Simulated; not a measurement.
# PaCl5

Method: r²SCAN, scalar-relativistic; no spin polarisation; PAW, 500 eV, Γ-centred 4×4×4 mesh, 0.05 eV Gaussian smearing; PAW files: the program's generated set soft_2.

```
Pa Cl
1.0
     4.13261   -5.88212   -0.01108
     4.13261    5.88212   -0.01108
    -2.32373    0.00000    8.13147
Pa Cl
2 10
Direct
  0.93012 0.06988 0.25000
  0.06988 0.93012 0.75000
  0.71720 0.28280 0.25000
  0.28280 0.71720 0.75000
  0.25065 0.37447 0.33536
  0.62553 0.74935 0.16464
  0.74935 0.62553 0.66464
  0.37447 0.25065 0.83536
  0.87353 0.12525 0.56438
  0.87475 0.12647 0.93562
  0.12647 0.87475 0.43562
  0.12525 0.87353 0.06438
```

The chain of runs began from a cell as deposited in COD, expanded in volume.

At this volume the pressure is -0.07 GPa.

The cell has space group C2/c (read at 0.01 Å). In it the stress is -0.07, -0.06, -0.07, 0.00, -0.02, 0.00 GPa and the largest force component 0.009 eV/Å. Each change below starts from this cell, without further relaxation. Stress is in GPa, positive in compression, in the order xx, yy, zz, yz, xz, xy; energies are counted from the cell above.

Problem. One atom was moved along a Cartesian axis, and these forces appeared. Which atom, and about how far?
```tsv
atom	Fx (eV/Å)	Fy	Fz
Pa1	0.108	0.729	-0.420
Pa2	-0.121	0.275	0.412
Cl3	-0.003	0.092	0.020
Cl4	0.042	0.060	-0.142
Cl5	0.072	0.013	0.008
Cl6	-0.053	0.007	-0.029
Cl7	0.024	-0.010	-0.002
Cl8	-0.017	-0.011	-0.016
Cl9	-0.058	0.400	0.199
Cl10	0.027	-0.023	-0.094
Cl11	-0.025	-1.473	0.079
Cl12	0.004	-0.059	-0.013
```

Solution. Atom 11 (Cl) is moved by 0.20 Å along y; the energy changes by 138.2 meV per cell.

Problem. What stress follows from an engineering strain of -1 % in yz, atoms carried along?

Solution. -0.07, -0.06, -0.06, 0.16, -0.02, -0.02 GPa; the energy changes by 1.9 meV per cell.
| atom | Fx (eV/Å) | Fy | Fz |
| --- | --- | --- | --- |
| Pa1 | -0.006 | 0.002 | 0.045 |
| Pa2 | 0.006 | -0.002 | -0.045 |
| Cl3 | -0.003 | -0.005 | 0.026 |
| Cl4 | 0.003 | 0.005 | -0.026 |
| Cl5 | -0.012 | 0.006 | -0.006 |
| Cl6 | 0.005 | -0.005 | -0.001 |
| Cl7 | 0.012 | -0.006 | 0.006 |
| Cl8 | -0.005 | 0.005 | 0.001 |
| Cl9 | -0.001 | 0.009 | 0.019 |
| Cl10 | -0.003 | -0.016 | 0.020 |
| Cl11 | 0.001 | -0.009 | -0.019 |
| Cl12 | 0.003 | 0.016 | -0.020 |
The change of the stress over the strain gives a clamped-atom stiffness of about 15.7 GPa for this component.
In a harmonic crystal the energy would rise by V(½Cε² − σ₀ε), with σ₀ the stress of the unstrained cell, = 1.9 meV, which matches.

Problem. All atoms and the cell are disturbed at random:
```
CELL_PARAMETERS angstrom
4.08092 -5.77203 -0.12695
4.19086 5.84896 0.04140
-2.38806 0.09465 8.08864
ATOMIC_POSITIONS crystal
Pa 0.93862 0.08212 0.26510
Pa 0.08464 0.93129 0.75924
Cl 0.71026 0.27324 0.24992
Cl 0.27654 0.71886 0.75821
Cl 0.25895 0.37869 0.32519
Cl 0.63999 0.77557 0.18277
Cl 0.73069 0.60505 0.66367
Cl 0.33140 0.22332 0.80876
Cl 0.87162 0.14552 0.57642
Cl 0.87419 0.14098 0.91666
Cl 0.14788 0.85055 0.42260
Cl 0.13522 0.87482 0.07145
```
Give the energy change, the stress and the forces.

Solution. 2071.9 meV per cell; stress 6.89, 1.30, 0.01, -0.42, 1.76, 0.83 GPa. The gap on the mesh goes from 2.69 eV to 2.41 eV.
```tsv
atom	Fx (eV/Å)	Fy	Fz
Pa1	0.627	-1.081	-0.071
Pa2	-8.957	1.966	-2.231
Cl3	0.153	0.862	-0.223
Cl4	0.063	-2.569	0.058
Cl5	0.437	0.010	0.216
Cl6	-1.327	-0.100	-0.451
Cl7	1.274	-0.028	0.334
Cl8	7.765	0.631	1.600
Cl9	0.253	-0.839	-1.039
Cl10	-0.425	-0.536	1.253
Cl11	-0.053	1.278	0.779
Cl12	0.191	0.407	-0.224
```

These numbers lack spin–orbit coupling. The structure is built of weakly bound chains, and this functional has no dispersion term, so their spacing and all that hangs on it (volume, the soft elastic constants, low modes, dielectric constants) are poorly given. The relaxed cell is 8 % larger in volume than the cell of this structure in the Crystallography Open Database (30.38 Å³/atom, 1967).

Time and hardware: 4 timed runs behind this (r2SCAN single point; inputs of 12 atoms) took 26 to 36 s of wall time each, on 8 threads (processor not recorded). The program was a development build.
